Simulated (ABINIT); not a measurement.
CaF2 (Fluorite):

```
Ca F
1.0
     0.00000    2.73100    2.73100
     2.73100    0.00000    2.73100
     2.73100    2.73100    0.00000
Ca F
1 2
Direct
  0.00000 0.00000 0.00000
  0.75000 0.75000 0.75000
  0.25000 0.25000 0.25000
```

Base run:

| Property | Result |
| --- | --- |
| Program | ABINIT 10.8.3 (patched build) |
| Functional | PBE |
| Potentials or basis | JTH PAW PBE v2.0 |
| Cutoff | 626 eV |
| k mesh | 10 × 10 × 10 |
| Occupations | fermi-dirac, width 0.05 eV |
| Spin | no spin polarisation |

Its results: band gap on the k mesh 7.29 eV, indirect (least direct gap 7.54 eV); pressure 2.0 GPa.

Problem. After a change of settings the same cell gave: band gap on the k mesh 7.35 eV, indirect (least direct gap 7.54 eV); pressure 2.0 GPa. Which change was it?
A. functional from PBE to RPBE; k mesh from 10 × 10 × 10 to 8 × 8 × 8
B. k mesh from 10 × 10 × 10 to 5 × 5 × 5
C. functional from PBE to LDA; potentials or basis from JTH PAW PBE v2.0 to JTH PAW LDA v2.0
D. functional from PBE to r2SCAN; cutoff from 626 eV to 762 eV; fine-grid cutoff from 1224.51 eV to 1360.57 eV

Solution. B.

Caveats: an odd mesh through Γ misses points on the zone boundary, where band edges often lie (some runs).

Run times: 11 timed runs behind this (inputs of 3 atoms) needed 8.6 s to 3.6 min of wall time each (median 66 s), on one thread of Arm Neoverse V1 or Arm Neoverse V2. Of these: PBE single point (2 runs), 8.6 to 35 s each; PBE band structure (3 runs), 89 s to 3.6 min each. This isn't a like-for-like benchmark. The hosts were shared with other jobs, which can slow a run.
